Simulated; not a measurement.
The cell is COD entry 1509139, as deposited and not checked against the literature; nothing was relaxed. The listed cell was then made from it by scaling, straining or moving an atom.

An input for Ra: DFT, PBE, all-electron LAPW, scalar-relativistic.

```yaml
crystal:
  lattice:
    - [-2.6078723054, 2.6078723054, 2.6078723054]
    - [2.6078723054, -2.6078723054, 2.6078723054]
    - [2.6078723054, 2.6078723054, -2.6078723054]
  atoms:
    - { symbol: Ra, position: [0.0, 0.0, 0.0] }
kpoints:
  mp_grid: { grid: [9, 9, 9] }
scf:
  occupations: { method: fermi_dirac, width: 0.03 }
hamiltonian:
  xc: pbe
  pseudopotentials: { kind: all_electron, lapw: { basis_error: 0.001 } }
output:
  forces: true
  stress: true
  eigenvalues: true
```

Set-up and iterations as logged by the program (the results part is left out, to be predicted):

```
LAPW: plane waves up to 4.264 Å⁻¹, error target 1.0e-3 eV per atom; small_component_spin mean_spin; Ra in spheres of 2.258 Å, 20 of its electrons in bands, Dirac shells []
Engine: dft
Pseudopotentials: kind: all_electron
Pseudopotential: Ra, LAPW, valence charge 20, Koelling and Harmon's equation, gaussian nucleus
Functional definition: PBE
  parameter kappa = 0.804
  parameter beta = 0.06672455060314922
  exchange = pbe_x(kappa = kappa, mu = beta*pi^2/3)
  correlation = pbe_c(beta = beta)
Crystal: 1 atoms, lattice volume = 70.945 Å³
Basis set: ecut = 69.2587754271419 eV, 87 PW (Γ), exchange–correlation at level 2
Bands: 14, of which v1, the nominal top of the filled ones, is band 10 counted from 1 (9 counted from 0)
Symmetry: 48 space group operations
Space group: Im-3m (ITA 229), of the structure as read, at distance tolerance 4.1e-5 Å
k-points: 35 of 729
Non-local potential: Ra, projectors of the file, none
Initial density: superposition of atomic densities (chi_scale 0.1, normalization cell)
Initial wavefunctions: plane waves of lowest kinetic energy (no species holds an atomic orbital)
Functional: x = pbe(κ = 0.804, μ = 0.2195149727645171), c = pbe(β = 0.06672455060314922)
iter 1 solved again at ethr=3.22e-5 eV; its pass at ethr=1.00e-1 eV (dr2=6.44e-3 eV) is discarded
SCF iter   1: F=—  HF=-679279.420012 eV  |F-HF|=—  |Δ(HF+E_count)|=         —  Δρ=2.15e-3  dr2=6.45e-3  ethr=3.22e-5  ⟨swp⟩=6.1  Hψ=3819  notcnv=0
SCF iter   2: F=—  HF=-679279.420865 eV  |F-HF|=—  |Δ(HF+E_count)|=   8.52e-4  Δρ=1.63e-3  dr2=3.90e-3  ethr=3.22e-5  ⟨swp⟩=2.0  Hψ=1615  notcnv=0
SCF iter   3: F=—  HF=-679279.422923 eV  |F-HF|=—  |Δ(HF+E_count)|=   2.06e-3  Δρ=9.27e-4  dr2=1.41e-3  ethr=1.95e-5  ⟨swp⟩=2.0  Hψ=1615  notcnv=0
SCF iter   4: F=—  HF=-679279.423395 eV  |F-HF|=—  |Δ(HF+E_count)|=   4.72e-4  Δρ=3.21e-4  dr2=2.08e-4  ethr=7.07e-6  ⟨swp⟩=2.0  Hψ=1616  notcnv=0
SCF iter   5: F=—  HF=-679279.423399 eV  |F-HF|=—  |Δ(HF+E_count)|=   4.06e-6  Δρ=1.17e-4  dr2=2.48e-5  ethr=1.04e-6  ⟨swp⟩=2.2  Hψ=1621  notcnv=0
SCF iter   6: F=—  HF=-679279.423398 eV  |F-HF|=—  |Δ(HF+E_count)|=   8.11e-7  Δρ=5.83e-5  dr2=5.08e-6  ethr=1.24e-7  ⟨swp⟩=2.0  Hψ=1615  notcnv=0
iter 7 solved again at ethr=5.58e-10 eV; its pass at ethr=2.54e-8 eV (dr2=1.12e-7 eV) is discarded
SCF iter   7: F=—  HF=-679279.423399 eV  |F-HF|=—  |Δ(HF+E_count)|=   9.08e-7  Δρ=9.84e-6  dr2=1.11e-7  ethr=5.58e-10  ⟨swp⟩=2.2  Hψ=2606  notcnv=0
SCF iter   8: F=-679279.423399 eV  HF=-679279.423399 eV  |F-HF|=7.80e-9  |Δ(HF+E_count)|=   8.56e-8  Δρ=2.75e-6  dr2=5.13e-9  ethr=5.56e-10  ⟨swp⟩=3.0  Hψ=1655  notcnv=0
```

Question: What pressure will this run report?

Answer: 0.01 GPa (positive in compression).

The run behind this took 4.3 s of wall time on one thread (processor not recorded). The program was a development build.
